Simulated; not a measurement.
## GaHO2: short molecular dynamics at 200 K

Level of theory: DFT PBEsol, scalar-relativistic, plane waves, PAW. The runs took a 420 eV cutoff, a shifted (0.5, 0.5, 0.5 steps) 2×2×2 mesh and Fermi–Dirac smearing (0.02 eV). The mesh is coarse. No spin polarisation.

16 atoms, starting at 1.00 times the perfect crystal's volume (space group Pmn2_1, the cell as given, not relaxed at this level); Langevin thermostat at 200 K (friction 0.02 fs⁻¹), fixed cell; 129 steps of 0.5 fs. The run is short and not equilibrated.

First frame:

```
CELL_PARAMETERS angstrom
2.96465 -4.33356 0.00000
2.96465 4.33356 0.00000
-2.96465 0.00000 4.90007
ATOMIC_POSITIONS crystal
Ga 0.38825 0.61300 0.50125
Ga 0.88825 0.11300 0.50125
Ga 0.61300 0.38825 0.00125
Ga 0.11300 0.88825 0.00125
H 0.10684 0.41191 0.01875
H 0.60684 0.91191 0.01875
H 0.91191 0.60684 0.51875
H 0.41191 0.10684 0.51875
O 0.06904 0.57400 0.64305
O 0.56904 0.07400 0.64305
O 0.07400 0.56904 0.14305
O 0.57400 0.06904 0.14305
O 0.67953 0.67073 0.35026
O 0.17953 0.17073 0.35026
O 0.67073 0.67953 0.85026
O 0.17073 0.17953 0.85026
```

```
Mean temperature over the second half                                                                                                                                                                                                                      : 172 K
Mean pressure over the second half (kinetic part included)                                                                                                                                                                                                 : 0.4 GPa
Mean potential energy above the perfect crystal (as given, at volume ratio 1; besides heat the difference comes from the crystal's own forces of up to 0.46 eV/Å and pressure of 1.2 GPa; its own run had another smearing, without effect beside its gap) : 20 meV/atom
Mean-square drift of Ga from first to last step (mean shift of all atoms removed)                                                                                                                                                                          : 0.00 Å²
Mean-square drift of H from first to last step (mean shift of all atoms removed)                                                                                                                                                                           : 0.01 Å²
Mean-square drift of O from first to last step (mean shift of all atoms removed)                                                                                                                                                                           : 0.00 Å²
```

Pair distribution functions g(r), second half of the run, up to half the cell's height:

| r (Å) | Ga-O | H-O |
| --- | --- | --- |
| 1.05 | 0.0 | 7.7 |
| 1.15 | 0.0 | 2.4 |
| 1.25 | 0.0 | 0.0 |
| 1.35 | 0.0 | 0.5 |
| 1.45 | 0.0 | 2.6 |
| 1.55 | 0.0 | 1.9 |
| 1.65 | 0.0 | 0.5 |
| 1.75 | 0.0 | 0.0 |
| 1.85 | 0.8 | 0.0 |
| 1.95 | 9.7 | 0.0 |
| 2.05 | 6.6 | 0.0 |

Along the run (potential energy from its first value; pressure with the kinetic part):

| t (fs) | T (K) | ΔE_pot (meV/atom) | P (GPa) |
| --- | --- | --- | --- |
| 0.0 | 188 | 0.0 | 1.5 |
| 2.5 | 185 | 1.7 | 0.7 |
| 5.0 | 136 | 6.7 | -0.1 |
| 7.5 | 119 | 10.4 | -0.1 |
| 10.0 | 130 | 12.4 | 0.3 |
| 12.5 | 122 | 12.8 | 1.0 |
| 15.0 | 110 | 17.3 | 1.5 |
| 17.5 | 108 | 16.8 | 0.6 |
| 20.0 | 125 | 18.2 | -0.3 |
| 22.5 | 108 | 19.0 | -0.7 |
| 25.0 | 168 | 13.3 | -0.3 |
| 27.5 | 196 | 11.0 | 0.6 |
| 30.0 | 157 | 14.0 | 0.9 |
| 32.5 | 161 | 13.5 | -0.1 |
| 35.0 | 164 | 16.4 | -1.1 |
| 37.5 | 146 | 19.3 | -1.3 |
| 40.0 | 152 | 19.6 | -1.1 |
| 42.5 | 168 | 17.1 | -0.4 |
| 45.0 | 149 | 19.3 | 1.2 |
| 47.5 | 170 | 20.5 | 1.8 |
| 50.0 | 190 | 17.4 | 0.3 |
| 52.5 | 170 | 22.4 | -0.9 |
| 55.0 | 173 | 23.7 | -0.7 |
| 57.5 | 207 | 21.8 | 1.2 |
| 60.0 | 180 | 23.9 | 2.8 |
| 62.5 | 192 | 21.9 | 2.5 |

Cost: 1 run of about 3.5 core-minutes (earlier runs that led there not counted), on Intel Xeon 6975P-C (Granite Rapids) (shared hosts).